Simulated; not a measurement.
The geometry is COD entry 9008458, unchecked; take it as a test cell.

An input for Ac: DFT, PBE, all-electron LAPW, scalar-relativistic.

```yaml
crystal:
  lattice:
    - [0.0, 2.6555, 2.6555]
    - [2.6555, 0.0, 2.6555]
    - [2.6555, 2.6555, 0.0]
  atoms:
    - { symbol: Ac, position: [0.0, 0.0, 0.0] }
kpoints:
  mp_grid: { grid: [13, 13, 13] }
  band_path:
    path:
      - [0.0, 0.0, 0.0]
      - [0.5, 0.0, 0.5]
      - [0.625, 0.25, 0.625]
      - [0.375, 0.375, 0.75]
      - [0.0, 0.0, 0.0]
      - [0.5, 0.5, 0.5]
      - [0.5, 0.25, 0.75]
      - [0.5, 0.0, 0.5]
    npoints: 8
scf:
  occupations: { method: fermi_dirac, width: 0.05 }
hamiltonian:
  xc: pbe
  pseudopotentials: { kind: all_electron, lapw: { basis_error: 0.0005 } }
output:
  forces: true
  stress: true
  eigenvalues: true
  fatbands: true
  populations: true
  dos: { projected: true, de: 0.2, e_range: [-14, 8] }
```

Set-up and iterations as logged by the program (the results part is left out, to be predicted):

```
Ac: projections on atomic orbitals take those of the free atom 1s2 2s2 2p6 3s2 3p6 3d10 4s2 4p6 4d10 4f14 5s2 5p6 5d10 5f0 6s2 6p6 6d1 7s2, of charge +0.00 (hamiltonian.pseudopotentials.projection_atoms)
LAPW: plane waves up to 5.726 Å⁻¹, error target 5.0e-4 eV per atom; small_component_spin mean_spin; Ac in spheres of 1.878 Å, 27 of its electrons in bands, Dirac shells []
Engine: dft
Pseudopotentials: kind: all_electron
Pseudopotential: Ac, LAPW, valence charge 27, Koelling and Harmon's equation, gaussian nucleus
Functional definition: PBE
  parameter kappa = 0.804
  parameter beta = 0.06672455060314922
  exchange = pbe_x(kappa = kappa, mu = beta*pi^2/3)
  correlation = pbe_c(beta = beta)
Crystal: 1 atoms, lattice volume = 37.451 Å³
Basis set: ecut = 124.933446018879 eV, 113 PW (Γ), exchange–correlation at level 2
Bands: 18, of which v1, the nominal top of the filled ones, is band 14 counted from 1 (13 counted from 0)
Symmetry: 48 space group operations
Space group: Fm-3m (ITA 225), of the structure as read, at distance tolerance 3.3e-5 Å
k-points: 84 of 2197
Non-local potential: Ac, projectors of the file, none
Initial density: superposition of atomic densities (chi_scale 0.1, normalization cell)
Initial wavefunctions: plane waves of lowest kinetic energy (no species holds an atomic orbital)
Functional: x = pbe(κ = 0.804, μ = 0.2195149727645171), c = pbe(β = 0.06672455060314922)
iter 1 solved again at ethr=3.16e-5 eV; its pass at ethr=1.00e-1 eV (dr2=8.53e-3 eV) is discarded
SCF iter   1: F=—  HF=-699101.287121 eV  |F-HF|=—  |Δ(HF+E_count)|=         —  Δρ=4.88e-3  dr2=8.66e-3  ethr=3.16e-5  ⟨swp⟩=3.7  Hψ=10785  notcnv=0
SCF iter   2: F=—  HF=-699101.259221 eV  |F-HF|=—  |Δ(HF+E_count)|=   2.79e-2  Δρ=3.03e-3  dr2=3.54e-3  ethr=3.16e-5  ⟨swp⟩=2.2  Hψ=5131  notcnv=0
SCF iter   3: F=—  HF=-699101.258016 eV  |F-HF|=—  |Δ(HF+E_count)|=   1.20e-3  Δρ=1.76e-3  dr2=1.31e-3  ethr=1.31e-5  ⟨swp⟩=2.0  Hψ=4860  notcnv=0
SCF iter   4: F=—  HF=-699101.258303 eV  |F-HF|=—  |Δ(HF+E_count)|=   2.86e-4  Δρ=8.04e-4  dr2=3.24e-4  ethr=4.85e-6  ⟨swp⟩=2.0  Hψ=4859  notcnv=0
iter 5 solved again at ethr=9.95e-8 eV; its pass at ethr=1.20e-6 eV (dr2=2.69e-5 eV) is discarded
SCF iter   5: F=—  HF=-699101.258386 eV  |F-HF|=—  |Δ(HF+E_count)|=   8.38e-5  Δρ=1.94e-4  dr2=2.69e-5  ethr=9.95e-8  ⟨swp⟩=2.0  Hψ=7868  notcnv=0
SCF iter   6: F=—  HF=-699101.258387 eV  |F-HF|=—  |Δ(HF+E_count)|=   3.30e-7  Δρ=9.00e-5  dr2=4.62e-6  ethr=9.95e-8  ⟨swp⟩=2.0  Hψ=4858  notcnv=0
SCF iter   7: F=—  HF=-699101.258387 eV  |F-HF|=—  |Δ(HF+E_count)|=   2.97e-7  Δρ=1.80e-5  dr2=1.97e-7  ethr=1.71e-8  ⟨swp⟩=2.0  Hψ=4858  notcnv=0
SCF iter   8: F=-699101.258387 eV  HF=-699101.258387 eV  |F-HF|=1.51e-9  |Δ(HF+E_count)|=   5.82e-9  Δρ=4.19e-6  dr2=1.02e-8  ethr=7.30e-10  ⟨swp⟩=2.4  Hψ=4892  notcnv=0
```

(1) What pressure will this run report?

(2) Is there a band gap?

## Answers

(1) 6.04 GPa (positive in compression).

(2) none: with an odd electron count and no spin polarisation the bands can't all be full, a metal in this set-up (spin order or a larger cell could open a gap).

Cost: the run behind this took 9.3 s on one thread (processor not recorded). The program was a development build.
